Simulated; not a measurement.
**Relaxation of MnN**

The calculation used DFT PBEsol, scalar-relativistic, plane waves, PAW. Run with 420 eV cutoff, 18×18×18 k-mesh, Gaussian smearing of 0.10 eV, no spin polarisation.

What was changed: relaxed at 25 GPa.

Other phases may be more stable at this pressure.

Input:

```yaml
crystal:
  lattice:
    - [0.0, 2.0500106182, 2.0500106182]
    - [2.0500106182, 0.0, 2.0500106182]
    - [2.0500106182, 2.0500106182, 0.0]
  atoms:
    - { symbol: Mn, position: [0.0, 0.0, 0.0] }
    - { symbol: "N", position: [0.25, 0.25, 0.25] }
basis:
  ecutwfc: 420
kpoints:
  mp_grid: { grid: [18, 18, 18] }
hamiltonian:
  xc: pbesol
scf:
  occupations: { method: gaussian, width: 0.1 }
output:
  forces: true
  stress: true
  eigenvalues: true
relax:
  adjacent_minimum: "off"
  f_tol: 0.008
  max_steps: 50
  cell: { stress_tol: 0.08, p_target: 25.0 }
```

F is the free energy. Steps run on the plane waves of an earlier cell, but the last one, and at times one on the way, on a freshly chosen basis, so a repeated geometry can differ a little in energy. The relaxation lowers the enthalpy F + PV at the target pressure, so F itself can rise.

Steps:

```csv
step,F − F(1) (eV),largest force component (eV/Å),V (Å³/atom),P (GPa)
1,0.0000,0.000,8.615,25.63
2,-0.0025,0.000,8.623,25.26
3,-0.0042,0.000,8.629,25.00
4,-0.0043,0.000,8.629,25.01
```

Relaxed structure:

```cif
data_structure
_symmetry_space_group_name_H-M 'P 1'
_symmetry_Int_Tables_number 1
_cell_length_a 2.9007
_cell_length_b 2.9007
_cell_length_c 2.9007
_cell_angle_alpha 60.000
_cell_angle_beta 60.000
_cell_angle_gamma 60.000
_cell_volume 17.26
loop_
_atom_site_label
_atom_site_type_symbol
_atom_site_fract_x
_atom_site_fract_y
_atom_site_fract_z
_atom_site_occupancy
Mn1 Mn 0.00000 0.00000 0.00000 1
N1 N 0.25000 0.25000 0.25000 1
```

It takes space group F-43m (No. 216, cubic). The conventional cell has a = 4.102 Å, b = 4.102 Å, c = 4.102 Å, α = 90.00°, β = 90.00°, γ = 90.00°. Mn (site symmetry -43m) is surrounded by 4 N at 1.78 Å. N (site symmetry -43m) has 4 Mn at 1.78 Å as nearest neighbours.

The run converged. The run took about 30 core-seconds.